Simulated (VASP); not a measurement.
# TaC (Fm-3m) in VASP: a series of runs

One crystal, TaC, is run at these levels: PBE; tasks: single point.

Everything below comes from runs of VASP 6.6.1. Logs are shortened: lines on timing, memory, paths and dates and some standing lists are left out, and cuts for length are marked.

## Step 1: The structure

It takes space group Fm-3m (No. 225, cubic). Conventional cell: a = 4.480 Å, b = 4.480 Å, c = 4.480 Å, α = 90.00°, β = 90.00°, γ = 90.00°. Ta (site symmetry m-3m) is surrounded by 6 C at 2.24 Å. C (site symmetry m-3m) has 6 Ta at 2.24 Å as nearest neighbours.

## Step 2: Single point, PBE, non-collinear spin, zero start, spin-orbit coupling

INCAR

```
ALGO = Fast ; EDIFF = 1E-7
ENCUT = 520 ; GGA = PE
GGA_COMPAT = False ; ISIF = 2
ISMEAR = 0 ; KPAR = 4
LASPH = True ; LCHARG = False
LMAXMIX = 4 ; LORBIT = 11
LREAL = False ; LSORBIT = True
LWAVE = False ; MAGMOM = 0 0 0 0 0 0
NBANDS = 27 ; NELM = 60
PREC = Accurate ; SIGMA = 0.1
```

KPOINTS

```
k-points
0
Gamma
  16 16 16
```

POSCAR

```
TaC                                     
1.0
    0.0000000000      2.2399722610      2.2399722610
    2.2399722610      0.0000000000      2.2399722610
    2.2399722610      2.2399722610      0.0000000000
  Ta              C             
     1     1
Direct
     0.0000000000000000    0.0000000000000000    0.0000000000000000
     0.5000000000000000    0.5000000000000000    0.5000000000000000
```

Potentials or basis: VASP PAW PBE potentials, release 64 (Ta_pv, C).

Launch:

```sh
> cat potpaw_PBE.64/Ta_pv/POTCAR potpaw_PBE.64/C/POTCAR > POTCAR
> mpirun -np 4 vasp_ncl > vasp.out
```

OUTCAR:

```text
EDIFF = 1E-7
   ENCUT = 520
   GGA = PE
   ISIF = 2
   ISMEAR = 0
   LASPH = True
   LORBIT = 11
   LREAL = False
   LSORBIT = True
   NELM = 60
   PREC = Accurate

 ion  position               nearest neighbor table
   1  0.000  0.000  0.000-   2 2.24   2 2.24   2 2.24   2 2.24   2 2.24   2 2.24
   2  0.500  0.500  0.500-   1 2.24   1 2.24   1 2.24   1 2.24   1 2.24   1 2.24

  LATTYP: Found a face centered cubic cell.
 ALAT       =     4.4799445220

  Lattice vectors:

 A1 = (   0.0000000000,   2.2399722610,   2.2399722610)
 A2 = (   2.2399722610,   0.0000000000,   2.2399722610)
 A3 = (   2.2399722610,   2.2399722610,   0.0000000000)

Analysis of symmetry for initial positions (statically):
=====================================================================
 Subroutine PRICEL returns:
 Original cell was already a primitive cell.

 Routine SETGRP: Setting up the symmetry group for a
 face centered cubic supercell.

 Subroutine GETGRP returns: Found 48 space group operations
 (whereof 48 operations were pure point group operations)
 out of a pool of 48 trial point group operations.

The static configuration has the point symmetry O_h .

Analysis of symmetry for dynamics (positions and initial velocities):
=====================================================================
 Subroutine PRICEL returns:
 Original cell was already a primitive cell.

 Routine SETGRP: Setting up the symmetry group for a
 face centered cubic supercell.

 Subroutine GETGRP returns: Found 48 space group operations
 (whereof 48 operations were pure point group operations)
 out of a pool of 48 trial point group operations.

The dynamic configuration has the point symmetry O_h .

Analysis of structural, dynamic, and magnetic symmetry:
=====================================================================
 Subroutine PRICEL returns:
 Original cell was already a primitive cell.

 Routine SETGRP: Setting up the symmetry group for a
 face centered cubic supercell.

 Subroutine GETGRP returns: Found 48 space group operations
 (whereof 48 operations were pure point group operations)
[... 889 lines left out ...]
  -------------------------------------------------------------------------------------
  Total        0.0036109      0.0036109      0.0036109      0.0000000      0.0000000      0.0000000
  in kB        0.2573791      0.2573791      0.2573791      0.0000000      0.0000000      0.0000000
  external PRESSURE =       0.2573791 kB  Pullay stress =       0.0000000 kB

 VOLUME and BASIS-vectors are now :
 -----------------------------------------------------------------------------
  energy-cutoff  :      520.00
  volume of cell :       22.48
      direct lattice vectors                 reciprocal lattice vectors
     0.000000000  2.239972261  2.239972261    -0.223217050  0.223217050  0.223217050
     2.239972261  0.000000000  2.239972261     0.223217050 -0.223217050  0.223217050
     2.239972261  2.239972261  0.000000000     0.223217050  0.223217050 -0.223217050

 POSITION                                       TOTAL-FORCE (eV/Angst)
 -----------------------------------------------------------------------------------
      0.00000      0.00000      0.00000         0.000000     -0.000000     -0.000000
      2.23997      2.23997      2.23997         0.000000      0.000000      0.000000
 -----------------------------------------------------------------------------------
    total drift:                                0.000000     -0.000000     -0.000000

  FREE ENERGIE OF THE ION-ELECTRON SYSTEM (eV)
  ---------------------------------------------------
  free  energy   TOTEN  =       -22.8619529835 eV

  energy  without entropy=      -22.8601775462  energy(sigma->0) =      -22.86106526

 Spin-Orbit-Coupling matrix elements

 Ion:    1  E_soc:     -1.2939066
 l=   1
     0.0000000    -0.2017277    -0.2017277
    -0.2017277     0.0000000    -0.2017277
    -0.2017277    -0.2017277     0.0000000
 l=   2
     0.0000000    -0.0030320     0.0000000    -0.0030320    -0.0108914
    -0.0030320     0.0000000    -0.0081686    -0.0030320    -0.0027229
     0.0000000    -0.0081686     0.0000000    -0.0081686     0.0000000
    -0.0030320    -0.0030320    -0.0081686     0.0000000    -0.0027229
    -0.0108914    -0.0027229     0.0000000    -0.0027229     0.0000000
 l=   3
     0.0000000     0.0000000     0.0000000     0.0000000     0.0000000     0.0000000     0.0000000
     0.0000000     0.0000000     0.0000000     0.0000000     0.0000000     0.0000000     0.0000000
     0.0000000     0.0000000     0.0000000     0.0000000     0.0000000     0.0000000     0.0000000
     0.0000000     0.0000000     0.0000000     0.0000000     0.0000000     0.0000000     0.0000000
     0.0000000     0.0000000     0.0000000     0.0000000     0.0000000     0.0000000     0.0000000
     0.0000000     0.0000000     0.0000000     0.0000000     0.0000000     0.0000000     0.0000000
     0.0000000     0.0000000     0.0000000     0.0000000     0.0000000     0.0000000     0.0000000

 Ion:    2  E_soc:     -0.0002277
 l=   1
     0.0000000    -0.0000380    -0.0000380
    -0.0000380     0.0000000    -0.0000380
    -0.0000380    -0.0000380     0.0000000
 l=   2
     0.0000000     0.0000000     0.0000000     0.0000000     0.0000000
     0.0000000     0.0000000     0.0000000     0.0000000     0.0000000
     0.0000000     0.0000000     0.0000000     0.0000000     0.0000000
     0.0000000     0.0000000     0.0000000     0.0000000     0.0000000
     0.0000000     0.0000000     0.0000000     0.0000000     0.0000000
 l=   3
     0.0000000     0.0000000     0.0000000     0.0000000     0.0000000     0.0000000     0.0000000
     0.0000000     0.0000000     0.0000000     0.0000000     0.0000000     0.0000000     0.0000000
     0.0000000     0.0000000     0.0000000     0.0000000     0.0000000     0.0000000     0.0000000
     0.0000000     0.0000000     0.0000000     0.0000000     0.0000000     0.0000000     0.0000000
     0.0000000     0.0000000     0.0000000     0.0000000     0.0000000     0.0000000     0.0000000
     0.0000000     0.0000000     0.0000000     0.0000000     0.0000000     0.0000000     0.0000000
     0.0000000     0.0000000     0.0000000     0.0000000     0.0000000     0.0000000     0.0000000

 total charge

# of ion       s       p       d       tot
------------------------------------------
    1        0.298   6.264   2.372   8.934
    2        0.863   1.572   0.000   2.435
--------------------------------------------------
tot          1.161   7.836   2.372  11.369

 magnetization (x)

# of ion       s       p       d       tot
------------------------------------------
    1       -0.000   0.000   0.000   0.000
    2        0.000  -0.000   0.000  -0.000
--------------------------------------------------
tot         -0.000   0.000   0.000  -0.000

 magnetization (y)

# of ion       s       p       d       tot
------------------------------------------
    1        0.000   0.000  -0.000   0.000
    2       -0.000   0.000   0.000   0.000
--------------------------------------------------
tot          0.000   0.000  -0.000   0.000

 magnetization (z)

# of ion       s       p       d       tot
------------------------------------------
    1       -0.000   0.000   0.000  -0.000
    2        0.000  -0.000   0.000  -0.000
--------------------------------------------------
tot         -0.000   0.000   0.000  -0.000
```

OSZICAR:

```text
N       E                     dE             d eps       ncg     rms          rms(c)
DAV:   1     0.117016151949E+03    0.11702E+03   -0.77611E+03  7830   0.115E+03
DAV:   2    -0.204349863583E+02   -0.13745E+03   -0.13050E+03  9039   0.348E+02
DAV:   3    -0.262988426692E+02   -0.58639E+01   -0.57597E+01  9482   0.668E+01
DAV:   4    -0.263610047935E+02   -0.62162E-01   -0.62014E-01  8973   0.709E+00
DAV:   5    -0.263614668384E+02   -0.46204E-03   -0.46196E-03  9346   0.609E-01    0.244E+01
RMM:   6    -0.229291908770E+02    0.34323E+01   -0.51500E+00  9233   0.148E+01    0.922E+00
RMM:   7    -0.228874982167E+02    0.41693E-01   -0.35753E-01 10000   0.424E+00    0.560E+00
RMM:   8    -0.228636675664E+02    0.23831E-01   -0.89038E-02  9886   0.216E+00    0.823E-01
RMM:   9    -0.228619227866E+02    0.17448E-02   -0.12390E-02 10716   0.755E-01    0.230E-01
RMM:  10    -0.228620644987E+02   -0.14171E-03   -0.29995E-03 11017   0.323E-01    0.176E-01
RMM:  11    -0.228619897510E+02    0.74748E-04   -0.58782E-04 10335   0.204E-01    0.417E-02
RMM:  12    -0.228619512639E+02    0.38487E-04   -0.12240E-04 11076   0.919E-02    0.222E-02
RMM:  13    -0.228619523603E+02   -0.10964E-05   -0.24564E-05 11609   0.387E-02    0.894E-03
RMM:  14    -0.228619523354E+02    0.24899E-07   -0.34947E-06 11336   0.127E-02    0.450E-03
RMM:  15    -0.228619527277E+02   -0.39233E-06   -0.10704E-06 11038   0.743E-03    0.111E-03
RMM:  16    -0.228619529779E+02   -0.25017E-06   -0.25561E-07  8582   0.353E-03    0.666E-04
RMM:  17    -0.228619529835E+02   -0.55720E-08   -0.45725E-08  6759   0.117E-03
   1 F= -.22861953E+02 E0= -.22861065E+02  d E =-.177544E-02  mag=    -0.0000     0.0000     0.0000
```

Wall time 30 s (4 MPI ranks of Intel Xeon 6975P-C (Granite Rapids), shared host); peak memory 0.28 GiB.

What came out:

```
Free energy                                           : -22.8620 eV
Pressure                                              : 0.0 GPa
Net moment                                            : 0.00 μB per cell
Valence electrons inside the program's atomic spheres : Ta 8.93; C 2.44
```

Moments on the atoms (μB; x, y, z):
```
Ta  0.00 0.00 0.00
C   0.00 0.00 0.00
```

## Step 3: Single point, PBE, non-collinear spin, zero start, spin-orbit coupling (a relaxed cell with its volume scaled by 0.97)

INCAR is that of step 2.

KPOINTS is that of step 2.

POSCAR

```
TaC                                     
1.0
    0.0000000000      2.2173447315      2.2173447315
    2.2173447315      0.0000000000      2.2173447315
    2.2173447315      2.2173447315      0.0000000000
  Ta              C             
     1     1
Direct
     0.0000000000000000    0.0000000000000000    0.0000000000000000
     0.5000000000000000    0.5000000000000000    0.5000000000000000
```

Potentials or basis: VASP PAW PBE potentials, release 64 (Ta_pv, C).

Launch:

```sh
> cat potpaw_PBE.64/Ta_pv/POTCAR potpaw_PBE.64/C/POTCAR > POTCAR
> mpirun -np 4 vasp_ncl > vasp.out
```

Run time: 29 s. Hardware: 4 MPI ranks of Intel Xeon 6975P-C (Granite Rapids), shared host; peak memory 0.27 GiB.

The run converged. Its results:

```
Free energy                                           : -22.8400 eV
Pressure                                              : 10.5 GPa
Net moment                                            : 0.00 μB per cell
Valence electrons inside the program's atomic spheres : Ta 9.01; C 2.46
```

Moments on the atoms (μB; x, y, z):
```
Ta  0.00 0.00 0.00
C   0.00 0.00 0.00
```

## Step 4: Single point, PBE, non-collinear spin, zero start, spin-orbit coupling (a relaxed cell with its volume scaled by 1.03)

INCAR is that of step 3.

KPOINTS is that of step 3.

POSCAR

```
TaC                                     
1.0
    0.0000000000      2.2621516466      2.2621516466
    2.2621516466      0.0000000000      2.2621516466
    2.2621516466      2.2621516466      0.0000000000
  Ta              C             
     1     1
Direct
     0.0000000000000000    0.0000000000000000    0.0000000000000000
     0.5000000000000000    0.5000000000000000    0.5000000000000000
```

Launch:

```sh
> cat potpaw_PBE.64/Ta_pv/POTCAR potpaw_PBE.64/C/POTCAR > POTCAR
> mpirun -np 4 vasp_ncl > vasp.out
```

Run time: 27 s. Hardware: 4 MPI ranks of Intel Xeon 6975P-C (Granite Rapids), shared host; peak memory 0.28 GiB.

The run converged. Its results:

```
Free energy                                           : -22.8430 eV
Pressure                                              : -8.9 GPa
Net moment                                            : 0.00 μB per cell
Valence electrons inside the program's atomic spheres : Ta 8.87; C 2.41
```

Moments on the atoms (μB; x, y, z):
```
Ta  0.00 0.00 0.00
C   0.00 0.00 0.00
```

## Step 5: Single point, PBE, non-collinear spin, zero start, spin-orbit coupling (a relaxed cell with its volume scaled by 0.94)

INCAR is that of step 4.

KPOINTS is that of step 4.

POSCAR

```
TaC                                     
1.0
    0.0000000000      2.1942457108      2.1942457108
    2.1942457108      0.0000000000      2.1942457108
    2.1942457108      2.1942457108      0.0000000000
  Ta              C             
     1     1
Direct
     0.0000000000000000    0.0000000000000000    0.0000000000000000
     0.5000000000000000    0.5000000000000000    0.5000000000000000
```

Potentials or basis: VASP PAW PBE potentials, release 64 (Ta_pv, C).

Launch:

```sh
> cat potpaw_PBE.64/Ta_pv/POTCAR potpaw_PBE.64/C/POTCAR > POTCAR
> mpirun -np 4 vasp_ncl > vasp.out
```

OUTCAR:

```text
EDIFF = 1E-7
   ENCUT = 520
   GGA = PE
   ISIF = 2
   ISMEAR = 0
   LASPH = True
   LORBIT = 11
   LREAL = False
   LSORBIT = True
   NELM = 60
   PREC = Accurate

 ion  position               nearest neighbor table
   1  0.000  0.000  0.000-   2 2.19   2 2.19   2 2.19   2 2.19   2 2.19   2 2.19
   2  0.500  0.500  0.500-   1 2.19   1 2.19   1 2.19   1 2.19   1 2.19   1 2.19

  LATTYP: Found a face centered cubic cell.
 ALAT       =     4.3884914216

  Lattice vectors:

 A1 = (   0.0000000000,   2.1942457108,   2.1942457108)
 A2 = (   2.1942457108,   0.0000000000,   2.1942457108)
[... 989 lines left out ...]
     0.0000000     0.0000000     0.0000000     0.0000000     0.0000000
     0.0000000     0.0000000     0.0000000     0.0000000     0.0000000
 l=   3
     0.0000000     0.0000000     0.0000000     0.0000000     0.0000000     0.0000000     0.0000000
     0.0000000     0.0000000     0.0000000     0.0000000     0.0000000     0.0000000     0.0000000
     0.0000000     0.0000000     0.0000000     0.0000000     0.0000000     0.0000000     0.0000000
     0.0000000     0.0000000     0.0000000     0.0000000     0.0000000     0.0000000     0.0000000
     0.0000000     0.0000000     0.0000000     0.0000000     0.0000000     0.0000000     0.0000000
     0.0000000     0.0000000     0.0000000     0.0000000     0.0000000     0.0000000     0.0000000
     0.0000000     0.0000000     0.0000000     0.0000000     0.0000000     0.0000000     0.0000000

 total charge

# of ion       s       p       d       tot
------------------------------------------
    1        0.314   6.303   2.467   9.084
    2        0.873   1.619   0.000   2.492
--------------------------------------------------
tot          1.187   7.921   2.467  11.575

 magnetization (x)

# of ion       s       p       d       tot
------------------------------------------
    1        0.000  -0.000   0.000  -0.000
    2       -0.000   0.000   0.000  -0.000
--------------------------------------------------
tot         -0.000  -0.000   0.000  -0.000

 magnetization (y)

# of ion       s       p       d       tot
------------------------------------------
    1       -0.000   0.000   0.000  -0.000
    2        0.000   0.000   0.000   0.000
--------------------------------------------------
tot         -0.000   0.000   0.000  -0.000

 magnetization (z)

# of ion       s       p       d       tot
------------------------------------------
    1       -0.000   0.000   0.000  -0.000
    2        0.000   0.000   0.000   0.000
--------------------------------------------------
tot         -0.000   0.000   0.000  -0.000
```

Run time: 28 s. Hardware: 4 MPI ranks of Intel Xeon 6975P-C (Granite Rapids), shared host; peak memory 0.28 GiB.

What came out:

```yaml
Free_energy: -22.7703 eV
Pressure: 22.8 GPa
Net_moment: 0.00 μB per cell
Valence_electrons_inside_the_program's_atomic_spheres: Ta 9.08; C 2.49
```

Moments on the atoms (μB; x, y, z):
```
Ta  0.00 0.00 0.00
C   0.00 0.00 0.00
```

Caveat: so large a pressure means that the cell lies far from this level's equilibrium, or that cutoff or potentials fall short.

[end of part 1 of 2]
